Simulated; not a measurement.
**LaN under changes of volume**

One of the cells (18.666 Å³/atom); the others are scaled copies at fixed shape and fractional positions:

```
La N
1.0
     4.45848    0.00000    0.00000
     0.00000    4.45848    0.00000
     0.00000    0.00000    3.75611
La N
2 2
Cartesian
  0.0000 2.2292 2.7739
  2.2292 0.0000 0.9822
  0.0000 0.0000 0.0000
  2.2292 2.2292 0.0000
```

The cell comes from a database or a generator and needn't be the stable form of this composition.

| Property | Result |
| --- | --- |
| Program | unnamed code |
| Functional | r2SCAN |
| Potentials or basis | built-in PAW |
| Cutoff | 500 eV (not typed: the program's choice for these potentials) |
| k mesh | 6 × 6 × 7 |
| Occupations | fermi-dirac, width 0.05 eV |
| Spin | no spin polarisation |

```csv
volume (Å³/atom),energy over the lowest point (meV/atom),pressure (GPa),gap on the mesh (eV),largest force (eV/Å)
17.546,19.58,6.9,2.01,0.821
17.919,?,?,?,?
18.293,0.54,1.4,2.01,0.268
18.666,0.00,-0.9,2.01,0.021
19.039,4.68,-3.1,2.00,0.209
19.413,14.07,-5.0,2.00,0.423
19.786,27.73,-6.7,1.99,0.622
```

**Question.** What does the run at 17.919 Å³/atom give?

**Answer.** Energy over the lowest point 6.86 meV/atom; pressure 4.0 GPa; gap on the mesh 2.01 eV; largest force 0.534 eV/Å.

Worked out: A Birch-Murnaghan fit of order 3 (a polynomial in V^(-2/3)) to the other rows has its minimum at 18.51 Å³/atom with B0 = V·E''(V) = 116 GPa and B' = 4.0 at fixed shape and positions, which overstates the stiffness. It gives 6.87 meV/atom at 17.919 Å³/atom, against the run's 6.86, and -dE/dV = 4.0 GPa, against 4.0. A straight line through the other rows of the gap, of slope -0.163 eV per unit of ln V, gives 2.01 eV, against the run's 2.01.

Energies are extrapolated to zero smearing.

Caveats: the magnetic or orbital state may not be the lowest; odd divisions of the mesh miss points on the zone boundary, where band edges often lie, so the gap on the mesh can be too wide; spin-orbit coupling is left out, which moves the levels of the heavy elements; the PAW data sets come from PBE, with cores solved anew for the run's functional, which leaves a small shift of forces and pressure.

A mesh can miss the band edges.

Timing: 7 timed runs behind this (r2SCAN single point; inputs of 4 atoms) needed 7 to 9 s of wall time each (median 7.6 s), on 2 threads of Arm Neoverse V1. Launch command: `dft run input.yaml --threads 2 --pin off --max-ram 5632MiB --backend cpu --events-out ev --progress --plain --runs-dir out`. The hosts were shared with other jobs. The program was a development build.
